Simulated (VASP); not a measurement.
# HfO2 (Fm-3m) in VASP: further runs

Aim: see how the results for HfO2 move with the level of theory and the settings. Levels: r2SCAN, r2SCAN+rVV10. Tasks: relaxation of cell and atoms.

All numbers are computed with VASP 6.6.1; they aren't measurements. Logs are shortened: lines on timing, memory, paths and dates and some standing lists are left out, and cuts for length are marked.

## 1. Starting point

The structure is cubic, space group Fm-3m (No. 225). Conventional cell: a = 5.032 Å, b = 5.032 Å, c = 5.032 Å, α = 90.00°, β = 90.00°, γ = 90.00°. Hf (site symmetry m-3m) has 8 O at 2.18 Å as nearest neighbours. Around O (site symmetry -43m) lie 4 Hf at 2.18 Å.

Measurements of this composition are mostly on another form, of space group No. 14.

## 2. Relaxation of cell and atoms, r2SCAN

Contents of INCAR:

```
SYSTEM = HfO2
PREC     = Accurate       ! precision mode
ENCUT    = 600            ! plane-wave cutoff, eV
EDIFF    = 1E-7           ! SCF threshold, eV
ISMEAR   = 0              ! smearing method
SIGMA    = 0.02           ! smearing width, eV
LREAL    = .False.        ! projectors in reciprocal space
LASPH    = .True.         ! aspherical terms in the spheres
NELM     = 100            ! most SCF steps
ALGO     = Normal         ! electronic algorithm
ISIF     = 3              ! what is computed and relaxed
LWAVE    = .False.        ! write WAVECAR
LCHARG   = .False.        ! write CHGCAR
METAGGA  = R2SCAN         ! meta-GGA
LMIXTAU  = .True.       
IBRION   = 2              ! ionic algorithm
NSW      = 90             ! ionic steps
EDIFFG   = -0.005         ! ionic threshold
```

Contents of KPOINTS:

```
regular mesh
0
Gamma
  8 8 8
  0 0 0
```

Contents of POSCAR:

```
HfO2
1.0
    0.0000000000      2.5160796100      2.5160796100
    2.5160796100      0.0000000000      2.5160796100
    2.5160796100      2.5160796100      0.0000000000
Hf O
1 2
Direct
    0.0000000000      0.0000000000      0.0000000000
    0.7500000000      0.7500000000      0.7500000000
    0.2500000000      0.2500000000      0.2500000000
```

Potentials or basis: VASP PAW PBE potentials, release 64 (Hf_pv, O).

On the command line:

```sh
$ cat potpaw_PBE.64/Hf_pv/POTCAR potpaw_PBE.64/O/POTCAR > POTCAR
$ mpirun -np 1 vasp_std > vasp.out
```

OUTCAR:

```text
SYSTEM = HfO2
   PREC = Accurate
   ENCUT = 600
   EDIFF = 1E-7
   ISMEAR = 0
   LREAL = .False.
   LASPH = .True.
   NELM = 100
   ISIF = 3
   METAGGA = R2SCAN
   IBRION = 2
   NSW = 90
   EDIFFG = -0.005

 ion  position               nearest neighbor table
   1  0.000  0.000  0.000-   2 2.18   2 2.18   2 2.18   2 2.18   3 2.18   3 2.18   3 2.18   3 2.18

   2  0.750  0.750  0.750-   1 2.18   1 2.18   1 2.18   1 2.18
   3  0.250  0.250  0.250-   1 2.18   1 2.18   1 2.18   1 2.18

  LATTYP: Found a face centered cubic cell.
 ALAT       =     5.0321592200

  Lattice vectors:

 A1 = (   0.0000000000,   2.5160796100,   2.5160796100)
 A2 = (   2.5160796100,   0.0000000000,   2.5160796100)
 A3 = (   2.5160796100,   2.5160796100,   0.0000000000)

Analysis of symmetry for initial positions (statically):
=====================================================================
 Subroutine PRICEL returns:
 Original cell was already a primitive cell.

 Routine SETGRP: Setting up the symmetry group for a
 face centered cubic supercell.

 Subroutine GETGRP returns: Found 48 space group operations
 (whereof 48 operations were pure point group operations)
 out of a pool of 48 trial point group operations.

The static configuration has the point symmetry O_h .

Analysis of symmetry for dynamics (positions and initial velocities):
=====================================================================
 Subroutine PRICEL returns:
 Original cell was already a primitive cell.

 Routine SETGRP: Setting up the symmetry group for a
 face centered cubic supercell.

 Subroutine GETGRP returns: Found 48 space group operations
 (whereof 48 operations were pure point group operations)
 out of a pool of 48 trial point group operations.

The dynamic configuration has the point symmetry O_h .

 Subroutine INISYM returns: Found 48 space group operations
 (whereof 48 operations are pure point group operations),
 and found     1 'primitive' translations

----------------------------------------------------------------------------------------

                                     Primitive cell

  volume of cell :      31.8569

  direct lattice vectors                    reciprocal lattice vectors
     0.000000000  2.516079610  2.516079610    -0.198721852  0.198721852  0.198721852
     2.516079610  0.000000000  2.516079610     0.198721852 -0.198721852  0.198721852
     2.516079610  2.516079610  0.000000000     0.198721852  0.198721852 -0.198721852

  length of vectors
     3.558273908  3.558273908  3.558273908     0.344196344  0.344196344  0.344196344

  position of ions in fractional coordinates (direct lattice)
     0.000000000  0.000000000  0.000000000
     0.750000000  0.750000000  0.750000000
     0.250000000  0.250000000  0.250000000

  ion indices of the primitive-cell ions
   primitive index   ion index
                 1           1
                 2           2
                 3           3

----------------------------------------------------------------------------------------

 KPOINTS: regular mesh

Automatic generation of k-mesh.
 Grid dimensions read from file:
 generate k-points for:    8    8    8

 Generating k-lattice:

  Cartesian coordinates                     Fractional coordinates (reciprocal lattice)
    -0.024840232  0.024840232  0.024840232     0.125000000  0.000000000  0.000000000
     0.024840232 -0.024840232  0.024840232     0.000000000  0.125000000  0.000000000
     0.024840232  0.024840232 -0.024840232     0.000000000  0.000000000  0.125000000

  Length of vectors
     0.043024543  0.043024543  0.043024543

  Shift w.r.t. Gamma in fractional coordinates (k-lattice)
     0.000000000  0.000000000  0.000000000

 Subroutine IBZKPT returns following result:
 ===========================================

 Found     29 irreducible k-points:

 Following reciprocal coordinates:
            Coordinates               Weight
  0.000000  0.000000  0.000000      1.000000
  0.125000  0.000000  0.000000      8.000000
  0.250000  0.000000  0.000000      8.000000
  0.375000  0.000000  0.000000      8.000000
  0.500000  0.000000  0.000000      4.000000
  0.125000  0.125000  0.000000      6.000000
[... 16 lines left out ...]
  0.500000  0.250000  0.125000     48.000000
 -0.375000  0.250000  0.125000     24.000000
 [... further k-points ...]
   k-points           NKPTS =     29   k-points in BZ     NKDIM =     29   number of bands    NBANDS=     15
   number of dos      NEDOS =    301   number of ions     NIONS =      3
   total plane-waves  NPLWV =  21952
   dimension x,y,z NGX =    28 NGY =   28 NGZ =   28
   dimension x,y,z NGXF=    56 NGYF=   56 NGZF=   56
   ions per type =               1   2
   NGX,Y,Z   is equivalent  to a cutoff of  13.08, 13.08, 13.08 a.u.
   NGXF,Y,Z  is equivalent  to a cutoff of  26.16, 26.16, 26.16 a.u.
 SYSTEM =  HfO2
   PREC   = accura    normal or accurate (medium, high low for compatibility)
   ISTART =      0    job   : 0-new  1-cont  2-samecut
   ICHARG =      2    charge: 1-file 2-atom 10-const
   ISPIN  =      1    spin polarized calculation?
   LNONCOLLINEAR =      F non collinear calculations
   LSORBIT =      F    spin-orbit coupling
   LASPH  =      T    aspherical Exc in radial PAW
   ENCUT  =  600.0 eV  44.10 Ry    6.64 a.u.   7.11  7.11  7.11*2*pi/ulx,y,z
   NELM   =    100;   NELMIN=  2; NELMDL= -5     # of ELM steps
   EDIFF  = 0.1E-06   stopping-criterion for ELM
   LREAL  =      F    real-space projection
   EDIFFG = -.5E-02   stopping-criterion for IOM
   NSW    =     90    number of steps for IOM
   IBRION =      2    ionic relax: 0-MD 1-quasi-New 2-CG
   NFREE  =      1    steps in history (QN), initial steepest desc. (CG)
   ISIF   =      3    stress and relaxation
   ISYM   =      2    0-nonsym 1-usesym 2-fastsym
   POTIM  = 0.5000    time-step for ionic-motion
   TEBEG  =    0.0;   TEEND  =   0.0 temperature during run
   PSTRESS=    0.0 pullay stress
   NELECT =      22.0000    total number of electrons
   NUPDOWN=      -1.0000    fix difference up-down
   EMIN   =  10.00;   EMAX   =-10.00  energy-range for DOS
   EFERMI =   0.00;   METHOD = LEGACY
   ISMEAR =     0;   SIGMA  =   0.02  broadening in eV -4-tet -1-fermi 0-gaus
   EFERMI_NEDOS =   21; number of points for ismear=-14 and -15
   IALGO  =     38    algorithm
   IMIX   =      4    mixing-type and parameters
     AMIX     =   0.40;   BMIX     =  1.00
     AMIX_MAG =   1.60;   BMIX_MAG =  1.00
  volume/ion in A,a.u.               =      10.62        71.66
  Fermi-wavevector in a.u.,A,eV,Ry     =   1.447043  2.734514 28.489682  2.093933
  Thomas-Fermi vector in A             =   2.565043
   LORBIT       =      0    0 simple, 1 ext, 2 COOP (PROOUT), +10 PAW based schemes
   METAGGA = R2SCAN    functional components
   LHFCALC =     F    Hartree Fock is set to
   AEXX    =    0.0000 exact exchange contribution
   IVDW    =     0    specifies the selected vdW correction
   LEPSILON=     F    determine dielectric tensor
   LRPA    =     F    only Hartree local field effects (RPA)
 conjugate gradient relaxation of ions
 non-spin polarized calculation
 Gauss-broadening in eV      SIGMA  =   0.02
  energy-cutoff  :      600.00
  volume of cell :       31.86
 maximum number of plane-waves:      1090
   NGX = 15   NGY = 15   NGZ = 15

 number of electron      21.9999995 magnetization

 Free energy of the ion-electron system (eV)
  ---------------------------------------------------
  ext. energy  EPLUGINS =         0.00000000
  ---------------------------------------------------
  free energy    TOTEN  =       -68.56008053 eV

  energy without entropy =      -68.56008053  energy(sigma->0) =      -68.56008053

 E-fermi :   4.1915     XC(G=0): -12.7095

 val. band max:        4.1004735521   @ k =   0.5000   0.5000   0.0000
 cond. band min:       8.4632629103   @ k =   0.5000   0.5000   0.0000
 fundamental gap:      4.3627893582
 Fermi energy:         4.1915073433

 k-point     1 :       0.0000    0.0000    0.0000
  band No.  band energies     occupation
      1     -26.4469      2.00000
      2     -26.4468      2.00000
      3     -26.4468      2.00000
      4     -15.7698      2.00000
      5     -12.6563      2.00000
      6      -1.4829      2.00000
      7      -1.4829      2.00000
      8      -1.4829      2.00000
      9       3.4530      2.00000
     10       3.4530      2.00000
     11       3.4530      2.00000
     12       8.5655      0.00000
     13       8.5655      0.00000
     14      10.7524      0.00000
     15      15.3941      0.00000

 k-point     2 :       0.1250    0.0000    0.0000
  band No.  band energies     occupation
      1     -26.5243      2.00000
      2     -26.4549      2.00000
      3     -26.4549      2.00000
      4     -15.5494      2.00000
      5     -12.8320      2.00000
      6      -1.3254      2.00000
      7      -1.3254      2.00000
      8      -1.0482      2.00000
      9       3.0019      2.00000
     10       3.1704      2.00000
     11       3.1704      2.00000
     12       8.8542      0.00000
     13       8.8542      0.00000
     14      11.3482      0.00000
     15      14.6490      0.00000
[... 365 lines left out ...]
      3     -26.5206      2.00000
      4     -14.2056      2.00000
      5     -13.5940      2.00000
      6      -0.9231      2.00000
      7      -0.3438      2.00000
      8       0.1912      2.00000
      9       1.9183      2.00000
     10       2.1831      2.00000
     11       3.1217      2.00000
     12       9.1727      0.00000
     13       9.7413      0.00000
     14      12.0210      0.00000
     15      12.9390      0.00000

 k-point    24 :      -0.3750    0.2500    0.1250
  band No.  band energies     occupation
      1     -26.8710      2.00000
      2     -26.6443      2.00000
      3     -26.5313      2.00000
      4     -14.1365      2.00000
      5     -13.5465      2.00000
      6      -0.9234      2.00000
      7      -0.5186      2.00000
      8       0.4451      2.00000
      9       1.7747      2.00000
     10       2.6856      2.00000
     11       2.8026      2.00000
     12       9.2554      0.00000
     13       9.7127      0.00000
     14      11.8273      0.00000
     15      12.9439      0.00000

 [... further k-points ...]

------------------------ aborting loop because EDIFF is reached ----------------------------------------

  FORCE on cell =-STRESS in cart. coord.  units (eV):
  Direction    XX          YY          ZZ          XY          YZ          ZX
  --------------------------------------------------------------------------------------
  -------------------------------------------------------------------------------------
  Total       -0.0138076     -0.0138076     -0.0138076      0.0000000     -0.0000000      0.0000000
  in kB       -0.6944262     -0.6944262     -0.6944262      0.0000000     -0.0000000      0.0000000
  external PRESSURE =      -0.6944262 kB  Pullay stress =       0.0000000 kB

 VOLUME and BASIS-vectors are now :
 -----------------------------------------------------------------------------
  energy-cutoff  :      600.00
  volume of cell :       31.86
      direct lattice vectors                 reciprocal lattice vectors
     0.000000000  2.516079610  2.516079610    -0.198721852  0.198721852  0.198721852
     2.516079610  0.000000000  2.516079610     0.198721852 -0.198721852  0.198721852
     2.516079610  2.516079610  0.000000000     0.198721852  0.198721852 -0.198721852

 POSITION                                       TOTAL-FORCE (eV/Angst)
 -----------------------------------------------------------------------------------
      0.00000      0.00000      0.00000         0.000000      0.000000      0.000000
      3.77412      3.77412      3.77412        -0.000000     -0.000000     -0.000000
      1.25804      1.25804      1.25804         0.000000      0.000000      0.000000
 -----------------------------------------------------------------------------------
    total drift:                                0.000000      0.000000      0.000000

  FREE ENERGIE OF THE ION-ELECTRON SYSTEM (eV)
  ---------------------------------------------------
  free  energy   TOTEN  =       -68.5600805254 eV

  energy  without entropy=      -68.5600805254  energy(sigma->0) =      -68.56008053

 reached required accuracy - stopping structural energy minimisation
```

Wall time 60 s (1 thread of Intel Xeon Platinum 8488C (Sapphire Rapids), shared host); peak memory 0.17 GiB.

What came out:

| Property | Result |
| --- | --- |
| Free energy | -68.5601 eV |
| Pressure after relaxing | -0.1 GPa |
| Band gap on the k mesh | 4.36 eV, direct |

Final structure:
```
Hf O
1.0
     0.00000    2.51608    2.51608
     2.51608    0.00000    2.51608
     2.51608    2.51608    0.00000
Hf O
1 2
Direct
  0.00000 0.00000 0.00000
  0.75000 0.75000 0.75000
  0.25000 0.25000 0.25000
```

Caveat: the relaxation stopped at its first step, so nothing moved; the PAW data sets were made with another functional, which shifts forces and pressure a little; spin-orbit coupling is left out, which moves the levels of the heavy elements.

## 3. Relaxation of cell and atoms, r2SCAN+rVV10

INCAR, as its differences from that of step 2:

```diff
@@ -15,2 +15,6 @@
 LMIXTAU  = .True.       
+LUSE_VDW = .True.       
+IVDW_NL  = 2            
+BPARAM   = 11.95        
+CPARAM   = 0.0093       
 IBRION   = 2              ! ionic algorithm
```

KPOINTS is that of step 2.

POSCAR is that of step 2.

Potentials or basis: VASP PAW PBE potentials, release 64 (Hf_pv, O).

On the command line:

```sh
$ cat potpaw_PBE.64/Hf_pv/POTCAR potpaw_PBE.64/O/POTCAR > POTCAR
$ mpirun -np 1 vasp_std > vasp.out
```

Run time: 4.6 min. Hardware: 1 thread of Intel Xeon Platinum 8488C (Sapphire Rapids), shared host; peak memory 0.28 GiB.

It converged, with:

* Free energy: -68.0818 eV
* Relaxed volume: 10.56 Å³/atom
* Relaxed cell: a = 3.552 Å, b = 3.552 Å, c = 3.552 Å, α = 60.00°, β = 60.00°, γ = 60.00°
* Space group after relaxing (to 0.05 Å): Fm-3m (No. 225)
* Energy gained by relaxing: 0.3 meV/atom
* Ionic steps: 4
* Pressure after relaxing: 0.0 GPa
* Band gap on the k mesh: 4.34 eV, direct

Step by step:
```tsv
step	energy change (eV)	largest force (eV/Å)	pressure (GPa)	volume (Å³)
1	0.0000	0.0000	-1.52	31.86
2	0.0017	0.0000	2.65	31.40
3	-0.0008	0.0000	-0.08	31.69
4	-0.0008	0.0000	0.01	31.68
```

Final structure:
```
CELL_PARAMETERS angstrom
0.00000 2.51150 2.51150
2.51150 0.00000 2.51150
2.51150 2.51150 0.00000
ATOMIC_POSITIONS crystal
Hf 0.00000 0.00000 0.00000
O 0.75000 0.75000 0.75000
O 0.25000 0.25000 0.25000
```

Levels at points of the mesh, in eV from the valence-band top:
```csv
k point,band 7,band 8,band 9,band 10,band 11,band 12,band 13,band 14,band 15
"(0.00, 0.00, 0.00)",-5.63,-5.63,-0.65,-0.65,-0.65,4.47,4.47,6.60,11.38
"(0.50, 0.00, 0.00)",-4.52,-3.12,-2.89,-1.93,-1.93,5.20,5.20,7.77,9.61
"(0.50, 0.50, 0.00)",-3.65,-3.65,-1.60,-1.60,0.00,4.34,6.16,7.44,8.94
```

Caveat: the PAW data sets were made with another functional, which shifts forces and pressure a little; spin-orbit coupling is left out, which moves the levels of the heavy elements.
